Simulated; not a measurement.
K3Sb — coordination and ⁴¹K quadrupole coupling

Cell: a structure deposited in the COD, whose atoms a relaxation with r2SCAN at fixed cell left in place.

```
CELL_PARAMETERS angstrom
6.02500 0.00000 0.00000
-3.01250 5.21780 0.00000
0.00000 0.00000 10.69300
ATOMIC_POSITIONS crystal
K 0.00000 0.00000 0.25000
K 0.00000 0.00000 0.75000
K 0.33333 0.66667 0.58300
K 0.66667 0.33333 0.08300
K 0.33333 0.66667 0.91700
K 0.66667 0.33333 0.41700
Sb 0.33333 0.66667 0.25000
Sb 0.66667 0.33333 0.75000
```

Atoms are numbered from 1 in the order listed; like atoms form one site, named after its first atom.

The numbers come from a DFT calculation (r2SCAN, plane waves and PAW, scalar-relativistic, 500 eV cutoff, Γ-centred 7×7×3 k-points, Fermi–Dirac smearing 0.01 eV).

Q(⁴¹K) = 73.40 mb.

Task: Rank these K sites by |C_Q|, smallest first.
A. K1: 3 Sb at 3.48 Å, 6 K at 3.91 Å
B. K3: 4 Sb at 3.56–3.91 Å, 7 K at 3.57–3.91 Å

Result: B (2.15 MHz, η = 0.00), A (7.18 MHz, η = 0.00).

An axis of threefold or higher order runs through K3 and K1, so V_zz lies along it and η is zero. Like point charges on the first shell alone (each adding as 1/d³) would give the same order.

Without spin–orbit coupling (the program notes it for Sb) the gradients can shift by some per cent, and by up to a factor of two, as the program warns.

The run behind this (8 atoms in its input) took 77 s of wall time on one thread of Arm Neoverse V2, with a peak memory of 1.4 GiB. Command: `dft run input.yaml --threads 1 --pin off --max-ram 3072MiB --backend cpu --events-out ev --progress --plain --runs-dir out`. The host was shared, so the time is rough. The program was a development build.
